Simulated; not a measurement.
A plane-wave DFT run (scalar-relativistic PAW potentials unless the input names others): input and command.

```yaml
crystal:
  lattice:
    - [-1.7865467539, 2.4027357366, 2.6524830427]
    - [1.7865467539, -2.4027357366, 2.6524830427]
    - [1.7865467539, 2.4027357366, -2.6524830427]
  atoms:
    - { symbol: Li, position: [0.7385447255, 0.2385447255, 0.5] }
    - { symbol: Li, position: [0.2614552745, 0.7614552745, 0.5] }
    - { symbol: C, position: [0.0930749384, -0.0377005238, 0.1307754622] }
    - { symbol: C, position: [0.8692245378, 0.0, 0.8692245378] }
basis:
  ecutwfc: 420
kpoints:
  mp_grid: { grid: [8, 8, 8] }
hamiltonian:
  xc: pbesol
scf:
  occupations: { method: gaussian, width: 0.05 }
  max_iter: 100
output:
  forces: true
  eigenvalues: true
  stress: true
total_charge: 4
```

```bash
dft run input.yaml --threads 1 --pin off --max-ram 2560MiB --backend cpu --events-out ev --progress --plain --runs-dir out
```

Abridged log:
```
Basis set: ecut = 420 eV, 889 PW (Γ), exchange–correlation on 54×54×54 points (8 copies of the dense FFT grid, shifted against one another)
Bands: 9, of which v1, the nominal top of the filled ones, is band 5 counted from 1 (4 counted from 0)
Symmetry: 2 space group operations
k-points: 150 of 512 (time reversal used)
SCF iter   1: F=—  HF=-895.326766 eV  |F-HF|=—  |Δ(HF+E_count)|=         —  Δρ=1.84e-1  dr2=9.67e0  ethr=1.77e-3  ⟨swp⟩=5.7  Hψ=9373  notcnv=0
SCF iter   2: F=—  HF=-895.953374 eV  |F-HF|=—  |Δ(HF+E_count)|=   6.27e-1  Δρ=7.27e-2  dr2=1.69e0  ethr=1.77e-3  ⟨swp⟩=3.1  Hψ=4649  notcnv=0  defer=3
SCF iter   3: F=—  HF=-895.707812 eV  |F-HF|=—  |Δ(HF+E_count)|=   2.46e-1  Δρ=3.34e-2  dr2=4.34e-1  ethr=1.77e-3  ⟨swp⟩=3.4  Hψ=3779  notcnv=0  defer=3
SCF iter   4: F=—  HF=-895.622317 eV  |F-HF|=—  |Δ(HF+E_count)|=   8.55e-2  Δρ=1.52e-2  dr2=1.08e-1  ethr=1.77e-3  ⟨swp⟩=2.1  Hψ=2354  notcnv=0  defer=3
SCF iter   5: F=—  HF=-895.606719 eV  |F-HF|=—  |Δ(HF+E_count)|=   1.56e-2  Δρ=1.14e-2  dr2=6.41e-2  ethr=1.08e-3  ⟨swp⟩=2.0  Hψ=1931  notcnv=0  defer=3
SCF iter   6: F=—  HF=-895.604712 eV  |F-HF|=—  |Δ(HF+E_count)|=   2.01e-3  Δρ=7.80e-3  dr2=2.99e-2  ethr=6.41e-4  ⟨swp⟩=2.0  Hψ=2209  notcnv=0  defer=3
SCF iter   7: F=—  HF=-895.603863 eV  |F-HF|=—  |Δ(HF+E_count)|=   8.49e-4  Δρ=4.99e-3  dr2=1.10e-2  ethr=2.99e-4  ⟨swp⟩=2.0  Hψ=1996  notcnv=0  defer=3
SCF iter   8: F=—  HF=-895.607662 eV  |F-HF|=—  |Δ(HF+E_count)|=   3.80e-3  Δρ=2.09e-3  dr2=1.27e-3  ethr=1.10e-4  ⟨swp⟩=2.0  Hψ=2258  notcnv=0  defer=3
SCF iter   9: F=—  HF=-895.608070 eV  |F-HF|=—  |Δ(HF+E_count)|=   4.08e-4  Δρ=7.78e-4  dr2=2.24e-4  ethr=1.27e-5  ⟨swp⟩=2.0  Hψ=1773  notcnv=0  defer=3
SCF iter  10: F=—  HF=-895.608197 eV  |F-HF|=—  |Δ(HF+E_count)|=   1.27e-4  Δρ=3.38e-4  dr2=5.38e-5  ethr=2.24e-6  ⟨swp⟩=2.1  Hψ=1600  notcnv=0  defer=3
SCF iter  11: F=—  HF=-895.608272 eV  |F-HF|=—  |Δ(HF+E_count)|=   7.52e-5  Δρ=1.64e-4  dr2=1.66e-5  ethr=5.38e-7  ⟨swp⟩=2.0  Hψ=1654  notcnv=0  defer=3
SCF iter  12: F=—  HF=-895.608285 eV  |F-HF|=—  |Δ(HF+E_count)|=   1.27e-5  Δρ=1.10e-4  dr2=6.01e-6  ethr=1.66e-7  ⟨swp⟩=1.9  Hψ=1639  notcnv=0  defer=3
SCF iter  13: F=—  HF=-895.608285 eV  |F-HF|=—  |Δ(HF+E_count)|=   4.19e-7  Δρ=6.10e-5  dr2=2.21e-6  ethr=6.01e-8  ⟨swp⟩=1.0  Hψ=1347  notcnv=0  defer=3
SCF iter  14: F=—  HF=-895.608285 eV  |F-HF|=—  |Δ(HF+E_count)|=   2.02e-7  Δρ=4.51e-5  dr2=1.23e-6  ethr=2.21e-8  ⟨swp⟩=1.0  Hψ=1347  notcnv=0  defer=3
SCF iter  15: F=—  HF=-895.608285 eV  |F-HF|=—  |Δ(HF+E_count)|=   5.02e-8  Δρ=3.12e-5  dr2=5.65e-7  ethr=1.23e-8  ⟨swp⟩=1.0  Hψ=1347  notcnv=0  defer=3
SCF iter  16: F=-895.608285 eV  HF=-895.608285 eV  |F-HF|=2.20e-9  |Δ(HF+E_count)|=   4.87e-8  Δρ=6.54e-6  dr2=1.84e-8  ethr=1.00e-9  ⟨swp⟩=3.1  Hψ=4616  notcnv=0
SCF 1 converged in 16 iterations: F = -895.608285 eV  dr2 = 1.84e-8
SCF converged after 16 iterations
Free energy (F): -895.608285 eV
Harris-Foulkes:  -895.608285 eV  (|F-HF|=2.20e-9)
Internal energy: -895.599983 eV  (E = F + TS)
E sigma→0 (E₀):  -895.604134 eV
Entropy (-TS):   -0.008302 eV (-2.076 meV/atom)
Fermi energy:    -3.345340 eV
--- Forces (eV/Å), atoms counted from 1 ---
  atom   1  Li     0.00000000    -0.64558939    -0.64949870
  atom   2  Li     0.00000000     0.68965753    -0.04716853
  atom   3  C      0.00000000    12.28696729    -1.46889697
  atom   4  C      0.00000000   -12.33116152     2.16564192
--- Stress (GPa, compression-positive) ---
       75.525357       0.000000       0.000000
        0.000000     145.978238     -10.176528
        0.000000     -10.176516      84.969336
  P = ⅓ Tr σ = 102.1576 GPa (1021.576 kbar)
```

Q: Find the fault.

A: The fault is a net charge on a solid that should be neutral, 4 electrons a cell too few, offset by a uniform background, so that energy and pressure hang on that convention (total_charge: not typed → 4, the first being the value of the sound run). Setting it back cures it. The run converged all the same, with a total energy on another zero, pressure 102.16 GPa (with the neutralising background of the charged cell), largest force 12.520 eV/Å, no gap on the mesh, so convergence alone doesn't show that an input is right. A reference run from the same start on usual settings converged with pressure -1.14 GPa, largest force 1.404 eV/Å, gap on the mesh 3.14 eV.

The run took 12 s on 1 thread of Arm Neoverse V1, with other jobs on the host, peak memory 0.36 GiB.